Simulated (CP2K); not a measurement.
Write the native input for CP2K 2026.2 that does the following.

- Task: band structure
- Functional: r2SCAN
- Potentials or basis: POTENTIAL_UZH Co GTH-SCAN-q17; TZVP-MOLOPT-SCAN-GTH basis
- Density cutoff: 17007 eV
- k mesh: 12 × 12 × 7
- Occupations: fermi-dirac, width 0.0259 eV
- Spin: collinear spin, ferromagnetic start
- Starting moments: [2.0, 2.0] μB
- SCF solver: diagonalisation with k points
- Quickstep method: GPW
- EPS_DEFAULT: 1.0E-9
- EPS_SCF: 1.0E-6
- MAX_SCF: 150
- SCF_GUESS: ATOMIC
- k points reduced by the point group: yes
- Mesh centred on Gamma: yes
- CHOLESKY: OFF
- EPS_EIGVAL: 1.0E-7
- MIXING METHOD: PULAY_MIXING
- MIXING ALPHA: 0.4
- NBUFFER: 6
- NGRIDS: 4
- Basis sets: Co TZVP-MOLOPT-SCAN-GTH-q17
- Potentials: Co GTH-SCAN-q17 of POTENTIAL_UZH
- MULTIPLICITY of the start: 5
- ADDED_MOS: [16, 20]
- Points a segment of the path (NPOINTS): 10
- Bands added on the path: 6
- REL_CUTOFF (Ry): 60 Ry
- MIXING BETA (1/bohr): 1.5 1/bohr
- CUTOFF of the grids: 1250 Ry

Co:

```
CELL_PARAMETERS angstrom
2.47200 0.00000 0.00000
-1.23600 2.14081 0.00000
0.00000 0.00000 4.02114
ATOMIC_POSITIONS crystal
Co 0.66667 0.33333 0.75000
Co 0.33333 0.66667 0.25000
```

These files were run (other wordings do the same):

co_bands.inp

```
&GLOBAL
  PROJECT co_bands
  RUN_TYPE ENERGY_FORCE
  PRINT_LEVEL LOW
&END GLOBAL
&FORCE_EVAL
  METHOD QS
  STRESS_TENSOR ANALYTICAL
  &DFT
    BASIS_SET_FILE_NAME BASIS_MOLOPT_UZH
    POTENTIAL_FILE_NAME POTENTIAL_UZH
    UKS T
    MULTIPLICITY 5
    &MGRID
      CUTOFF 1250
      REL_CUTOFF 60
      NGRIDS 4
    &END MGRID
    &QS
      METHOD GPW
      EPS_DEFAULT 1.0E-9
    &END QS
    &KPOINTS
      SCHEME MONKHORST-PACK 12 12 7
      GAMMA_CENTERED T
      SYMMETRY T
      SYMMETRY_BACKEND SPGLIB
    &END KPOINTS
    &SCF
      SCF_GUESS ATOMIC
      EPS_SCF 1.0E-6
      MAX_SCF 150
      ADDED_MOS 16 20
      CHOLESKY OFF
      EPS_EIGVAL 1.0E-7
      &DIAGONALIZATION ON
        ALGORITHM STANDARD
      &END DIAGONALIZATION
      &MIXING ON
        METHOD PULAY_MIXING
        ALPHA 0.4
        BETA 1.5
        NBUFFER 6
      &END MIXING
      &SMEAR ON
        METHOD FERMI_DIRAC
        ELECTRONIC_TEMPERATURE [K] 300.557
      &END SMEAR
    &END SCF
    &XC
      &XC_FUNCTIONAL
        &MGGA_X_R2SCAN
        &END MGGA_X_R2SCAN
        &MGGA_C_R2SCAN
        &END MGGA_C_R2SCAN
      &END XC_FUNCTIONAL
    &END XC
    &PRINT
      &KPOINTS ON
      &END KPOINTS
      &MULLIKEN ON
      &END MULLIKEN
      &MO ON
        ENERGIES T
        OCCUPATION_NUMBERS T
        &EACH
          QS_SCF 0
        &END EACH
        ADD_LAST NUMERIC
      &END MO
      &BAND_STRUCTURE
        FILE_NAME bands.bs
        ADDED_MOS 6
        &KPOINT_SET
          UNITS B_VECTOR
          NPOINTS 10
          SPECIAL_POINT GAMMA 0.00000000 0.00000000 0.00000000
          SPECIAL_POINT M 0.50000000 0.00000000 0.00000000
          SPECIAL_POINT K 0.33333333 0.33333333 0.00000000
          SPECIAL_POINT GAMMA 0.00000000 0.00000000 0.00000000
          SPECIAL_POINT A 0.00000000 0.00000000 0.50000000
          SPECIAL_POINT L 0.50000000 0.00000000 0.50000000
          SPECIAL_POINT H 0.33333333 0.33333333 0.50000000
          SPECIAL_POINT A 0.00000000 0.00000000 0.50000000
        &END KPOINT_SET
        &KPOINT_SET
          UNITS B_VECTOR
          NPOINTS 10
          SPECIAL_POINT L 0.50000000 0.00000000 0.50000000
          SPECIAL_POINT M 0.50000000 0.00000000 0.00000000
        &END KPOINT_SET
        &KPOINT_SET
          UNITS B_VECTOR
          NPOINTS 10
          SPECIAL_POINT K 0.33333333 0.33333333 0.00000000
          SPECIAL_POINT H 0.33333333 0.33333333 0.50000000
        &END KPOINT_SET
      &END BAND_STRUCTURE
    &END PRINT
  &END DFT
  &SUBSYS
    &CELL
      A 2.4719999032 0.0000000000 0.0000000000
      B -1.2359999516 2.1408147143 0.0000000000
      C 0.0000000000 0.0000000000 4.0211440800
      PERIODIC XYZ
    &END CELL
    &COORD
      SCALED
      Co  0.6666666667 0.3333333333 0.7500000000
      Co  0.3333333333 0.6666666667 0.2500000000
    &END COORD
    &KIND Co
      BASIS_SET TZVP-MOLOPT-SCAN-GTH-q17
      POTENTIAL GTH-SCAN-q17
      MAGNETIZATION 2.0
    &END KIND
    &PRINT
      &ATOMIC_COORDINATES ON
      &END ATOMIC_COORDINATES
      &CELL ON
      &END CELL
      &SYMMETRY ON
      &END SYMMETRY
    &END PRINT
  &END SUBSYS
  &PRINT
    &FORCES ON
    &END FORCES
    &STRESS_TENSOR ON
    &END STRESS_TENSOR
  &END PRINT
&END FORCE_EVAL
```

Potentials or basis: POTENTIAL_UZH Co GTH-SCAN-q17; TZVP-MOLOPT-SCAN-GTH basis.

The run is started by

```bash
$ OMP_NUM_THREADS=2 cp2k.psmp -i co_bands.inp -o co_bands.out
```

It gave:

| Property | Result |
| --- | --- |
| Pressure | 2.7 GPa |
| Net moment | 3.61 μB per cell |
| Absolute moment | 4.33 μB per cell |
| Site moments | Co +1.80 μB |

Caveat: the basis of atomic orbitals isn't converged, which shifts pressures, moduli and gaps.

Wall time 3.5 min on 2 threads of Arm Neoverse V2, on a shared host, peak memory 0.59 GiB.
